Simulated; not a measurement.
MgB2: the effect of functional

The system is MgB2.

```xyz
3
Lattice="3.1054 0.0000 0.0000 -1.5527 2.6894 0.0000 0.0000 0.0000 3.5463" Properties=species:S:1:pos:R:3 pbc="T T T"
Mg    0.0000    0.0000    0.0000
B     1.5527    0.8965    1.7732
B     0.0000    1.7929    1.7732
```

The cell isn't the ideal one: volume scaled by 1.02.

Alike in all runs:

| Property | Result |
| --- | --- |
| Program | unnamed code |
| Task | single point |
| Potentials or basis | all-electron LAPW, scalar-relativistic |
| Basis error allowed | 0.002 eV/atom |
| k mesh | 10 × 10 × 8 |
| Occupations | fermi-dirac, width 0.05 eV |
| Spin | no spin polarisation |

```csv
functional,cutoff,pressure (GPa)
LDA,268 eV (chosen from the basis error),?
PBEsol,265 eV (chosen from the basis error),-5.8
r2SCAN,265 eV (chosen from the basis error),-5.0
```

Problem. What does the run with functional LDA give?

Solution. Pressure -10.1 GPa.

Wall time of the runs with 3 atoms in the input: PBEsol single point, 3.1 s; LDA single point, 3.2 s; r2SCAN single point, 3.7 s. They ran on 2 threads of Arm Neoverse V2. The times give a sense of scale, and aren't a controlled comparison. The hosts were shared, and the program was a development build.
